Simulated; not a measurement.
# AlAu (Pm-3m): a series of runs, part 2 of 2

## 4. Band structure, PBEsol

input.yaml

```yaml
crystal:
  lattice:
    - [3.223942, 0.0, 0.0]
    - [0.0, 3.223942, 0.0]
    - [0.0, 0.0, 3.223942]
  atoms:
    - { symbol: Au, position: [0.5, 0.5, 0.5] }
    - { symbol: Al, position: [0.0, 0.0, 0.0] }
kpoints:
  mp_grid: { grid: [8, 8, 8] }
  band_path:
    path:
      - [0.0, 0.0, 0.0]
      - [0.0, 0.5, 0.0]
      - [0.5, 0.5, 0.0]
      - [0.0, 0.0, 0.0]
      - [0.5, 0.5, 0.5]
      - [0.0, 0.5, 0.0]
    npoints: 8
scf:
  occupations: { method: fermi_dirac, width: 0.05 }
hamiltonian:
  xc: pbesol
  pseudopotentials: { kind: all_electron, datasets: crystal }
output:
  forces: true
  stress: true
  eigenvalues: true
  elf: true
  volumetric_format: npy
```

Potentials or basis: all-electron PAW datasets made for the crystal.

The run is started by

```bash
> dft run input.yaml --threads 1 --pin off --max-ram 3072MiB --backend cpu --events-out ev --progress --plain --runs-dir out
```

Output:

```text
Warning: RAYON_NUM_THREADS=1 ignored (pool sized by the plan → 1); use --threads N
hamiltonian.pseudopotentials.datasets: crystal makes datasets for this crystal and solves the spheres of its atoms anew in each pass: cutoff 260.0 eV, the density's 1040.0 eV; for an error of 0.50 meV an atom under PBE, 1.0 meV for the cell; an energy difference from a run of another recipe may be off by several times the error for the cell, under r2SCAN by more, where some 0.1 meV an atom stays at smaller errors; Al in spheres of 1.376 Å, 3 of its electrons in bands; Au in spheres of 1.376 Å, 11 of its electrons in bands, 8 on its site; only band paths and densities of states list, in semicore columns, the levels of the semicore shells that are solved separately: 5s of Au, 5p of Au
Engine: dft, x86_64-unknown-linux-gnu
Pseudopotentials: kind: all_electron
Pseudopotential: Au, paw, valence charge 19, recommended cutoff 260 eV (normal), crystal/all_electron/pbesol/scalar/gaussian/Au, Koelling and Harmon's equation, gaussian nucleus
Pseudopotential: Al, paw, valence charge 3, recommended cutoff 260 eV (normal), crystal/all_electron/pbesol/scalar/gaussian/Al, Koelling and Harmon's equation, gaussian nucleus
Functional definition: PBEsol
  exchange = pbesol_x
  correlation = pbesol_c
Crystal: 2 atoms, lattice volume = 33.509 Å³
Basis set: ecut = 260 eV, 305 PW (Γ), exchange–correlation on 36×36×36 points (8 copies of the dense FFT grid, shifted against one another)
Bands: 11, of which v1, the nominal top of the filled ones, is band 7 counted from 1 (6 counted from 0)
Symmetry: 48 space group operations
Space group: Pm-3m (ITA 221), of the structure as read, at distance tolerance 3.2e-5 Å
k-points: 35 of 512
Non-local potential: Au, projectors of the file, l = 0: 1, l = 1: 1, l = 2: 2
Non-local potential: Al, projectors of the file, l = 0: 1, l = 1: 1
PAW form: soft (Blöchl's): semilocal exchange-correlation on the pseudo side does not see the compensation charge
PAW one-centre angular grid: Au, 590 points (default); XC on its mesh's 1815 points in the sphere
PAW one-centre angular grid: Al, 110 points (default); XC on its mesh's 2005 points in the sphere
Initial density: superposition of atomic densities (neutral atoms: chi_scale 0, normalization atom)
Initial wavefunctions: pseudopotential atomic-orbital guess
Functional: x = pbesol(κ = 0.804, μ = 0.12345679012345678), c = pbesol(β = 0.046)
iter 1 solved again at ethr=2.92e-2 eV; its pass at ethr=1.00e-1 eV (dr2=4.09e0 eV) is discarded
SCF iter   1: F=—  HF=-523678.677785 eV  |F-HF|=—  |Δ(HF+E_count)|=         —  Δρ=1.06e-1  dr2=4.38e0  ethr=2.92e-2  ⟨swp⟩=2.1  Hψ=2288  notcnv=0
preconditioner: auto → none  [metal: Δε(μ)=0.029 eV  Ē_g=9.294 eV  σ=0.050 eV  W_gap=0.14  n_scr=6 (ndim 8)  ℏωp=24.0 eV  f_vac=0.005  D(μ)=1.46/eV (n_scr^D=18)  sad-step TF]
SCF iter   2: F=—  HF=-523678.027535 eV  |F-HF|=—  |Δ(HF+E_count)|=   6.50e-1  Δρ=4.37e-2  dr2=7.26e-1  ethr=2.92e-2  ⟨swp⟩=2.1  Hψ=774  notcnv=0
iter 3 solved again at ethr=1.12e-4 eV; its pass at ethr=5.19e-3 eV (dr2=1.57e-2 eV) is discarded
SCF iter   3: F=—  HF=-523677.760008 eV  |F-HF|=—  |Δ(HF+E_count)|=   2.68e-1  Δρ=7.42e-3  dr2=1.63e-2  ethr=1.12e-4  ⟨swp⟩=2.5  Hψ=1984  notcnv=0
SCF iter   4: F=—  HF=-523677.789921 eV  |F-HF|=—  |Δ(HF+E_count)|=   2.99e-2  Δρ=6.39e-3  dr2=1.53e-2  ethr=1.12e-4  ⟨swp⟩=3.1  Hψ=906  notcnv=0
SCF iter   5: F=—  HF=-523677.790347 eV  |F-HF|=—  |Δ(HF+E_count)|=   4.26e-4  Δρ=2.03e-3  dr2=1.86e-3  ethr=1.09e-4  ⟨swp⟩=3.0  Hψ=935  notcnv=0
SCF iter   6: F=—  HF=-523677.791616 eV  |F-HF|=—  |Δ(HF+E_count)|=   1.27e-3  Δρ=2.88e-4  dr2=2.33e-5  ethr=1.33e-5  ⟨swp⟩=2.1  Hψ=1047  notcnv=0  defer=1
SCF iter   7: F=—  HF=-523677.791618 eV  |F-HF|=—  |Δ(HF+E_count)|=   1.76e-6  Δρ=7.77e-5  dr2=6.92e-7  ethr=1.66e-7  ⟨swp⟩=3.0  Hψ=765  notcnv=0  defer=1
SCF iter   8: F=—  HF=-523677.791619 eV  |F-HF|=—  |Δ(HF+E_count)|=   8.09e-7  Δρ=1.74e-5  dr2=1.21e-7  ethr=4.95e-9  ⟨swp⟩=3.0  Hψ=691  notcnv=0  defer=1
SCF iter   9: F=-523677.791619 eV  HF=-523677.791619 eV  |F-HF|=2.91e-10  |Δ(HF+E_count)|=   1.26e-8  Δρ=1.13e-6  dr2=6.30e-10  ethr=8.61e-10  ⟨swp⟩=2.9  Hψ=686  notcnv=0  defer=1
SCF 1 converged in 9 iterations: F = -523677.791622 eV  dr2 = 6.30e-10
  Residual-converged pass: ⟨swp⟩=3.0  Hψ=838  notcnv=0  max |occ|·‖R‖ = 4.9e-6 eV (tolerance 5.3e-6 eV)  dr2=5.75e-10  dr2_onsite=3.40e-10  max |Δocc| = 1.3e-10
NSCF: frozen V_eff on 41 k-points
SCF converged after 9 iterations
Free energy (F): -523677.791622 eV
Harris-Foulkes:  -523677.791622 eV  (|F-HF|=2.91e-10)
Internal energy: -523677.784561 eV  (E = F + TS)
E sigma→0 (E₀):  -523677.788092 eV
Entropy (-TS):   -0.007061 eV (-3.530 meV/atom)
Past the cutoff: the bands carry plane waves up to 1.75 times it, of which those up to 1.5 times it add -0.000536 eV an atom, each by itself; the spheres take 0.000284 eV an atom off the energy for waves past 1.75 times it
By the cutoff:   a pressure is off by up to 0.008 GPa (1.2 times the spheres' own share and the shells' term, over an atom's volume, and 0.004 GPa: a bound that held against runs at twice the plane waves)
Past the cutoffs: a stress includes 0.0017 GPa for waves and charges beyond them, in addition to the slope of what the spheres take
In the spheres:  the bands' charges fall short by 9.7e-7 e at most (sound up to 1e-3), those of shells solved beside the bands by 3.7e-7 e (sound up to 5e-4)
Fermi energy:    18.337131 eV
--- Per-component energies (eV) ---
  E_band       = 181.474527
  E_kinetic    = 195.223008
  E_local      = -2194.479388  (includes V_loc(G=0)·N_el)
  E_nonlocal   = 268.131943
  E_hartree    = 1103.244760
  E_xc         = -104.532278
  E_vxc        = -125.836548  (∫ρ·V_xc dr)
  E_paw        = -526876.470137  (= ΣΔE_a)
  E_vpaw       = -6647.768231  (= ΣTr[D̂ρ^β])
  E_ewald      = -2548.615092
  E_smearing   = -0.007061  (= −TS)
  E_closure    = 6479.712623  (closes the sum)
  Σ components = -523677.791622   (vs F -523677.791622, Δ=5.82e-11)
  The terms above E_closure are by the made datasets' own strengths, without shells solved beside the bands.
--- Forces (eV/Å), atoms counted from 1 ---
  atom   1  Au     0.00000000     0.00000000    -0.00000000
  atom   2  Al    -0.00000000     0.00000000     0.00000000
  max |Σ_I F_I| component: 4.98e-29 eV/Å
--- Stress (GPa, compression-positive) ---
       -5.147125       0.000000       0.000000
       -0.000000      -5.147125       0.000000
        0.000000       0.000000      -5.147125
  P = ⅓ Tr σ = -5.1471 GPa (-51.471 kbar)
  It holds what live shells' own plane waves past their cutoff add
--- Band table (eV; the first three rows and the last of 35) ---
  k-point 0: bands = ["6.9964", "11.7472", "11.7472", "13.6424", "13.6424", "13.6424", "21.1482", "21.1482", "21.1482", "24.9683"]
  k-point 1: bands = ["7.2507", "11.7959", "11.8401", "13.4910", "13.4910", "13.6588", "19.5047", "21.5386", "21.5386", "25.3873"]
  k-point 2: bands = ["7.9855", "11.9170", "11.9954", "13.1604", "13.1604", "13.6986", "17.1754", "22.5865", "22.5865", "24.8749"]
  k-point 34: bands = ["11.2238", "11.2238", "11.2238", "14.5241", "14.5241", "17.9004", "19.2342", "19.2342", "19.2342", "20.4369"]
```

bands.tsv:

```text
# k_distance	band_0	band_1	band_2	band_3	band_4	band_5	band_6	band_7	band_8	band_9	band_10	semicore_0	semicore_1	semicore_2	semicore_3
# fermi_ev = 18.337131
# lock_threshold_ev = 1e-6
[... 13 lines left out ...]
0.487228	-10.351672	-6.420175	-6.341733	-5.176687	-5.176687	-4.638566	-1.161778	4.249410	4.249410	6.537729	7.448013	-106.818725	-58.189319	-58.173311	-58.173311
0.609036	-9.831605	-6.365959	-6.352261	-5.339074	-5.339074	-4.616823	-2.110489	4.950214	4.950214	6.229533	7.739511	-106.818603	-58.195011	-58.172885	-58.172885
[... 33 lines left out ...]
6.220642	-8.171718	-7.290204	-6.183464	-5.649357	-5.359067	-4.649976	-3.281912	5.393991	6.327398	6.874652	7.015417	-106.818359	-58.203980	-58.173241	-58.173220
6.392903	-8.307834	-7.205688	-6.238859	-5.581858	-5.581858	-4.581437	-3.287961	5.748243	7.253314	7.253314	7.907387	-106.818407	-58.204181	-58.172197	-58.172197
```

Wall time 6.9 s (1 thread of Intel Xeon Platinum 8488C (Sapphire Rapids), shared host); peak memory 0.46 GiB.

Results:

* Free energy: -523677.7916 eV
* Pressure: -5.1 GPa
* Band gap along the path: none (metal or under the smearing width)

Levels at the corners of the path, in eV from the Fermi level:
| point | band 4 | band 5 | band 6 | band 7 | band 8 | band 9 | band 10 | band 11 |
| --- | --- | --- | --- | --- | --- | --- | --- | --- |
| Γ | -4.69 | -4.69 | -4.69 | 2.81 | 2.81 | 2.81 | 6.63 | 7.39 |
| X | -5.58 | -5.58 | -4.58 | -3.29 | 5.75 | 7.25 | 7.25 | 7.91 |
| M | -5.36 | -3.86 | -3.48 | -3.48 | -1.28 | 0.72 | 7.15 | 10.76 |
| Γ | -4.69 | -4.69 | -4.69 | 2.81 | 2.81 | 2.81 | 6.63 | 7.39 |
| R | -3.81 | -3.81 | -0.44 | 0.90 | 0.90 | 0.90 | 2.10 | 3.58 |
| X | -5.58 | -5.58 | -4.58 | -3.29 | 5.75 | 7.25 | 7.25 | 7.91 |

Caveat: spin-orbit coupling is left out, which moves the levels of the heavy elements.

## 5. Band structure, PBEsol

Changes to input.yaml since step 4:

```diff
@@ -23,3 +23,6 @@
   xc: pbesol
-  pseudopotentials: { kind: all_electron, datasets: crystal }
+  pseudopotentials:
+    kind: all_electron
+    lapw: { basis_error: 0.001 }
+    dirac_shells: { Al: ["2p"], Au: ["4p", "4d"] }
 output:
@@ -28,3 +31 @@
   eigenvalues: true
-  elf: true
-  volumetric_format: npy
```

Potentials or basis: all-electron LAPW, inner shells corrected to Dirac's equation.

The run is started by

```bash
> dft run input.yaml --threads 1 --pin off --max-ram 3072MiB --backend cpu --events-out ev --progress --plain --runs-dir out
```

Output:

```text
Warning: RAYON_NUM_THREADS=1 ignored (pool sized by the plan → 1); use --threads N
LAPW: plane waves up to 7.372 Å⁻¹, error target 1.0e-3 eV per atom; small_component_spin mean_spin; Al in spheres of 1.233 Å, 11 of its electrons in bands, Dirac shells [2p]; Au in spheres of 1.559 Å, 33 of its electrons in bands, Dirac shells [2p, 3p, 4p, 3d, 4d] (how accurate: hamiltonian.pseudopotentials.lapw.basis_error, Limitations)
Engine: dft, x86_64-unknown-linux-gnu
Pseudopotentials: kind: all_electron
Pseudopotential: Au, LAPW, valence charge 33, lapw/all_electron/scalar/gaussian/Au, Koelling and Harmon's equation with Dirac's for 2p 3p 4p 3d 4d, gaussian nucleus
Pseudopotential: Al, LAPW, valence charge 11, lapw/all_electron/scalar/gaussian/Al, Koelling and Harmon's equation with Dirac's for 2p, gaussian nucleus
Functional definition: PBEsol
  exchange = pbesol_x
[... 50 lines left out ...]
       -5.084988       0.000000       0.000000
        0.000000      -5.084988       0.000000
        0.000000       0.000000      -5.084988
  P = ⅓ Tr σ = -5.0850 GPa (-50.850 kbar)
--- Band table (eV; the first three rows and the last of 35) ---
  k-point 0: bands = ["-88.4353", "-85.7771", "-61.5181", "-61.4976", "-61.4976", "-61.4976", "-61.4812", "-61.4812", "-61.4812", "-47.4597", "-47.4597", "-47.4597", "-39.7959", "-39.7959", "-39.7959", "7.0021", "11.7501", "11.7501", "13.6461", "13.6461", "13.6461", "21.1547", "21.1547", "21.1547", "24.9773", "25.7286", "25.7286"]
  k-point 1: bands = ["-88.4352", "-85.7771", "-61.5181", "-61.4976", "-61.4976", "-61.4976", "-61.4812", "-61.4812", "-61.4812", "-47.4600", "-47.4597", "-47.4597", "-39.8003", "-39.7956", "-39.7956", "7.2564", "11.7988", "11.8432", "13.4946", "13.4946", "13.6624", "19.5114", "21.5452", "21.5452", "25.3953", "25.4731", "27.4385"]
  k-point 2: bands = ["-88.4350", "-85.7770", "-61.5181", "-61.4976", "-61.4976", "-61.4976", "-61.4813", "-61.4812", "-61.4812", "-47.4608", "-47.4596", "-47.4596", "-39.8109", "-39.7948", "-39.7948", "7.9913", "11.9199", "11.9990", "13.1639", "13.1639", "13.7022", "17.1820", "22.5933", "22.5933", "24.8799", "25.7929", "30.3351"]
  k-point 34: bands = ["-88.4334", "-85.7767", "-61.5181", "-61.4975", "-61.4975", "-61.4975", "-61.4813", "-61.4813", "-61.4813", "-47.4616", "-47.4616", "-47.4616", "-39.8207", "-39.8207", "-39.8207", "11.2267", "11.2267", "11.2267", "14.5286", "14.5286", "17.9053", "19.2421", "19.2421", "19.2421", "20.4478", "21.9282", "21.9282"]
```

It took 9.2 s on 1 thread of Intel Xeon Platinum 8488C (Sapphire Rapids), shared host; peak memory 0.34 GiB.

What came out:

| Quantity | Value |
| --- | --- |
| Free energy | -524656.3970 eV |
| Pressure | -5.1 GPa |
| Band gap along the path | none (metal or under the smearing width) |

Levels at the corners of the path, in eV from the Fermi level:
```csv
point,band 18,band 19,band 20,band 21,band 22,band 23,band 24,band 25,band 26,band 27
Γ,-6.59,-4.70,-4.70,-4.70,2.81,2.81,2.81,6.63,7.38,7.38
X,-6.24,-5.59,-5.59,-4.59,-3.29,5.75,7.25,7.25,7.91,7.91
M,-5.37,-5.37,-3.86,-3.48,-3.48,-1.28,0.72,7.15,10.76,10.76
Γ,-6.59,-4.70,-4.70,-4.70,2.81,2.81,2.81,6.63,7.38,7.38
R,-7.12,-3.82,-3.82,-0.44,0.90,0.90,0.90,2.10,3.58,3.58
X,-6.24,-5.59,-5.59,-4.59,-3.29,5.75,7.25,7.25,7.91,7.91
```

Caveat: spin-orbit coupling is left out, which moves the levels of the heavy elements.

## 6. Summary

| potentials or basis | cutoff (eV) | basis error allowed | pressure (GPa) |
| --- | --- | --- | --- |
| all-electron LAPW, scalar-relativistic | 207 | 0.001 eV/atom | -5.1 |
| all-electron LAPW, non-relativistic | 207 | 0.001 eV/atom | 10.1 |
| all-electron PAW datasets made for the crystal | 260 | - | -5.1 |
| all-electron LAPW, inner shells corrected to Dirac's equation | 207 | 0.001 eV/atom | -5.1 |

Alike in all rows: task band structure; level PBEsol; no spin polarisation; cell as given; k mesh 8 × 8 × 8; smearing fermi-dirac 0.05 eV.

Caveats: spin-orbit coupling is left out, which moves the levels of the heavy elements; relativity is left out, which matters for the heavier elements (some runs).

Compare energies only between runs with the same functional and basis.
